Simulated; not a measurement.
**La vacancy in LaMnSi2**

Computed with a plane-wave PAW code (scalar-relativistic, PAW set soft_2): PBEsol, collinear spin, 420 eV cutoff, k-mesh 4×4×3 shifted by half a step.

The relaxed host crystal (no gap at this level of theory):

```yaml
crystal:
  lattice:
    - [2.05372, -8.75766, 0.00000]
    - [2.05372, 8.75766, 0.00000]
    - [0.00000, 0.00000, 3.99091]
  atoms:
    - { symbol: La, position: [0.89677, 0.10323, 0.75000] }
    - { symbol: La, position: [0.10323, 0.89677, 0.25000] }
    - { symbol: Mn, position: [0.24943, 0.75057, 0.75000] }
    - { symbol: Mn, position: [0.75057, 0.24943, 0.25000] }
    - { symbol: Si, position: [0.53669, 0.46331, 0.75000] }
    - { symbol: Si, position: [0.46331, 0.53669, 0.25000] }
    - { symbol: Si, position: [0.68056, 0.31944, 0.75000] }
    - { symbol: Si, position: [0.31944, 0.68056, 0.25000] }
```

Supercell of 16 atoms, rows of the matrix [[1,1,1],[1,1,-1],[0,1,0]] times the cell vectors; La vacancy at (0.897, 0.103, 0.750) in fractions of the cell above. Atoms are relaxed at the host's cell, from a start shaken by 0.03 Å near the defect. The cell loses 1 of its 4 La, so this is a heavily defective crystal.

Nearest atoms to the empty La site: in the perfect crystal Si 3.09 Å, Si 3.09 Å, Si 3.17 Å, Si 3.17 Å, Si 3.20 Å, Si 3.20 Å, Mn 3.25 Å, Mn 3.25 Å; relaxed Si 3.07 Å, Si 3.08 Å, Si 3.12 Å, Si 3.14 Å, Si 3.15 Å, Si 3.16 Å, Mn 3.22 Å, Mn 3.22 Å.

```json
{"charge": "0", "moment of the cell (μB)": "7.42", "gap of the cell on the mesh (eV)": "0.00"}
```

At charge 0 the unpaired electrons sit on atoms with moments (μB): 4 Mn of 1.81 to 1.88.

Formation energy of the neutral defect: 4.69 eV, taking atoms from and to the elements' standard states (no corrections for gases), so it belongs to those chemical potentials alone.

Caveats: small supercell, so energies and levels can be off by tenths of an eV; one random start near the defect, so other minima are possible.

Wall time of the runs, where recorded: PBEsol single point (16 atoms), 11 s; PBEsol cell relaxation (2 runs, 8 atoms), 40 to 75 s each; PBEsol relaxation (15 atoms), 78 s. They ran on 8 threads of Intel Xeon Platinum 8375C (Ice Lake). Launch command: `dft run input.yaml --threads 8 --pin off --max-ram 14336MiB --backend cpu --events-out ev --progress --plain --runs-dir out`. The times give a sense of scale, and aren't a controlled comparison. The machines were shared with other jobs. The program was a development build.
